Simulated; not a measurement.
Relaxed bulk InAs, space group F-43m (No. 216):

```
In As
1.0
     0.00000    3.09338    3.09338
     3.09338    0.00000    3.09338
     3.09338    3.09338    0.00000
In As
1 1
Direct
  0.00000 0.00000 0.00000
  0.75000 0.75000 0.75000
```

Computed with an electronic-structure code, DFT PBE, scalar-relativistic, plane waves, PAW. Cutoff 420 eV, k spacing 0.19 to 0.25 Å⁻¹, dipole correction; no spin polarisation.

Slabs with different planes and terminations (top/bottom plane) are cut from it in 1×1 cells and relaxed. Each holds whole formula units counted by In and an excess Δn of As (negative: a deficit); ΔE is its energy over those formula units in the bulk and the excess in the standard state of As. The formation energy of InAs is -0.487 eV a formula unit (uncorrected), so Δμ(As) runs from -0.487 eV to 0 if no other compound intervenes.

| slab | A (Å²) | Δn(As) | ΔE (eV) |
| --- | --- | --- | --- |
| (111) In/As, In4As4 | 16.57 | 0 | 1.823 |
| (100) As/As, In4As5 | 19.14 | +1.00 | 3.290 |
| (100) In/In, In4As3 | 19.14 | -1.00 | 2.659 |
| (100) In/As, In4As4 | 19.14 | 0 | 2.955 |

Q: Work out each slab's surface energy at the As-rich and As-poor ends.

A: γ = [ΔE − Δn·Δμ(As)]/(2A) × 16.02 J/m² per eV/Å², the mean of both faces:

| slab | As-rich (J/m²) | As-poor (J/m²) |
| --- | --- | --- |
| (111) In/As, In4As4 | 0.88 | 0.88 |
| (100) As/As, In4As5 | 1.38 | 1.58 |
| (100) In/In, In4As3 | 1.11 | 0.91 |
| (100) In/As, In4As4 | 1.24 | 1.24 |

Q: Does the lowest surface change with the conditions?

A: No: among these slabs (111) In/As, In4As4 is lowest at both ends, and since each γ is a straight line in Δμ, throughout the range.

Only the planes named were cut, so another facet can lie lower still. Reconstructions in larger cells weren't sought.

Cost: 13 of the runs behind this took 16 s to 7.4 min of wall time each (median 71 s), on one thread of various AMD EPYC, Arm Neoverse and Intel Xeon processors (where recorded). Among them: PBE single point (6 runs, 2 to 9 atoms), 16 s to 2.3 min each; PBE cell relaxation (2 atoms), 2.1 min; PBE relaxation (4 runs, 7 to 9 atoms), 2.4 to 7.4 min each. Each time covers all that its run computed. Some hosts were shared, and the program was a development build.
